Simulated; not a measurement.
Na2In2GeS6: do the settings matter for the field gradients?

This input was run with an electronic-structure code:

```yaml
crystal:
  lattice:
    - [6.08255, -3.9106, 0.0]
    - [6.08255, 3.9106, 0.0]
    - [-3.9137565936, 0.0, 11.5926687858]
  atoms:
    - { symbol: Na, position: [0.6087, 0.9767, 0.8391] }
    - { symbol: Na, position: [0.9767, 0.6087, 0.3391] }
    - { symbol: Na, position: [0.4402, 0.5834, 0.9962] }
    - { symbol: Na, position: [0.5834, 0.4402, 0.4962] }
    - { symbol: In, position: [0.89789, 0.05641, 0.1887] }
    - { symbol: In, position: [0.05641, 0.89789, 0.6887] }
    - { symbol: In, position: [0.09499, 0.22513, 0.99369] }
    - { symbol: In, position: [0.22513, 0.09499, 0.49369] }
    - { symbol: Ge, position: [0.99986, 0.44472, 0.74426] }
    - { symbol: Ge, position: [0.44472, 0.99986, 0.24426] }
    - { symbol: S, position: [0.77414, 0.21858, 0.01951] }
    - { symbol: S, position: [0.21858, 0.77414, 0.51951] }
    - { symbol: S, position: [0.90479, 0.28915, 0.37492] }
    - { symbol: S, position: [0.28915, 0.90479, 0.87492] }
    - { symbol: S, position: [0.8038, 0.25906, 0.69487] }
    - { symbol: S, position: [0.25906, 0.8038, 0.19487] }
    - { symbol: S, position: [0.29671, 0.30159, 0.18921] }
    - { symbol: S, position: [0.30159, 0.29671, 0.68921] }
    - { symbol: S, position: [0.72126, 0.81214, 0.16176] }
    - { symbol: S, position: [0.81214, 0.72126, 0.66176] }
    - { symbol: S, position: [0.04294, 0.5455, 0.93282] }
    - { symbol: S, position: [0.5455, 0.04294, 0.43282] }
kpoints:
  mp_grid: { grid: [5, 5, 3] }
scf:
  occupations: { method: fermi_dirac, width: 0.02 }
  max_iter: 100
hamiltonian:
  xc: pbe
  pseudopotentials: { kind: paw }
output:
  forces: true
  stress: true
  populations: true
  efg:
    quadrupole_moments_barn: { Na: 0.104, In: 0.772, Ge: -0.196, S: -0.0694 }
    contact_densities: true
total_charge: 0.5
```

It converged. Of its output the block on the nuclei alone is shown, without the SCF iterations, energies, forces and stress (one atom of each set):

```
--- PAW observables at the nuclei: V_zz in 10²¹ V/m², potentials from the cell's mean, atoms counted from 1 ---
  atom   1  Na V_zz =    +0.996704   η = 0.0457   by run symmetry: allowed   C_q = +2.5064 MHz
            electrostatic potential = -977.531982 V   contact ρ = 5904.677068 e/Å³
  atom   3  Na V_zz =    -0.887289   η = 0.4355   by run symmetry: allowed   C_q = -2.2313 MHz
            electrostatic potential = -977.484097 V   contact ρ = 5904.525352 e/Å³
  atom   5  In V_zz =    -6.292756   η = 0.9777   by run symmetry: allowed   C_q = -117.4661 MHz
            electrostatic potential = -7933.012138 V   contact ρ = 1132982.161020 e/Å³
  atom   7  In V_zz =    +6.444915   η = 0.1699   by run symmetry: allowed   C_q = +120.3064 MHz
            electrostatic potential = -7933.035871 V   contact ρ = 1132982.673047 e/Å³
  atom   9  Ge V_zz =    -1.525048   η = 0.7738   by run symmetry: allowed   C_q = +7.2276 MHz
            electrostatic potential = -4317.029858 V   contact ρ = 210237.888442 e/Å³
  atom  11  S  V_zz =   -11.982135   η = 0.5002   by run symmetry: allowed   C_q = +20.1070 MHz
            electrostatic potential = -1631.361008 V   contact ρ = 19766.846114 e/Å³
  atom  13  S  V_zz =   -10.992274   η = 0.7365   by run symmetry: allowed   C_q = +18.4460 MHz
            electrostatic potential = -1631.308331 V   contact ρ = 19767.210384 e/Å³
  atom  15  S  V_zz =   +11.880655   η = 0.8573   by run symmetry: allowed   C_q = -19.9367 MHz
            electrostatic potential = -1631.061907 V   contact ρ = 19769.305018 e/Å³
  atom  17  S  V_zz =   -12.276874   η = 0.9037   by run symmetry: allowed   C_q = +20.6016 MHz
            electrostatic potential = -1631.088356 V   contact ρ = 19769.415734 e/Å³
  atom  19  S  V_zz =   -13.288925   η = 0.8486   by run symmetry: allowed   C_q = +22.2999 MHz
            electrostatic potential = -1631.105279 V   contact ρ = 19768.567035 e/Å³
  atom  21  S  V_zz =   -12.631106   η = 0.8201   by run symmetry: allowed   C_q = +21.1961 MHz
            electrostatic potential = -1631.086379 V   contact ρ = 19769.411028 e/Å³
```

Q: Can these gradients be trusted, and how do they compare with a run on standard settings?

A: No. Against the standard input the change is `total_charge`: not typed → 0.5; `scf.max_iter`: not typed → 100. A site carries the number of its first atom; V_zz in 10²¹ V/m².

| site | V_zz standard | η standard | V_zz here | η here |
| --- | --- | --- | --- | --- |
| Na1 | 1.00 | 0.06 | 1.00 | 0.05 |
| Na3 | -0.87 | 0.42 | -0.89 | 0.44 |
| In5 | -6.16 | 0.93 | -6.29 | 0.98 |
| In7 | 6.20 | 0.18 | 6.44 | 0.17 |
| Ge | 1.68 | 0.87 | -1.53 | 0.77 |
| S11 | -11.91 | 0.48 | -11.98 | 0.50 |
| S13 | -11.80 | 0.69 | -10.99 | 0.74 |
| S15 | -13.41 | 0.91 | 11.88 | 0.86 |
| S17 | -13.71 | 0.79 | -12.28 | 0.90 |
| S19 | -13.37 | 0.81 | -13.29 | 0.85 |
| S21 | -13.50 | 0.78 | -12.63 | 0.82 |

The largest change of V_zz along a kept axis is on S17, from -13.71 to -12.28. The whole tensor moves most on S15, by 2.49 along its most changed direction. In per cent, |V_zz| changes by -1 to +1 on Na, +2 to +4 on In, -10 to +1 on S (all sites that start above 0.5, bar those whose gradient vanishes or changes sign or whose main axis turns by over 40°). On S15, Ge the largest principal value lies along another axis in the second run, so the two V_zz can't be compared directly. The changed cell holds a charge of +0.5 on a uniform background, so it isn't the neutral crystal. SCF iterations: 7 and 13. The changed input holds a charge that the system can't hold, so its numbers aren't properties of the crystal.

On the reference run: The largest force is 0.4 eV/Å, so the atoms aren't at the calculated equilibrium and relaxing them would move these values. Without spin–orbit coupling (the program notes it for In) the gradients can shift by some per cent, and by up to a factor of two, as the program warns.

Of two timed runs behind this (inputs of 22 atoms), the shorter took 4.8 min of wall time and the longer 6.2 min, on one thread of Arm Neoverse V1. Launch command: `dft run input.yaml --threads 1 --pin off --max-ram 3072MiB --backend cpu --events-out ev --progress --plain --runs-dir out`. The hosts were shared with other jobs. The program was a development build.
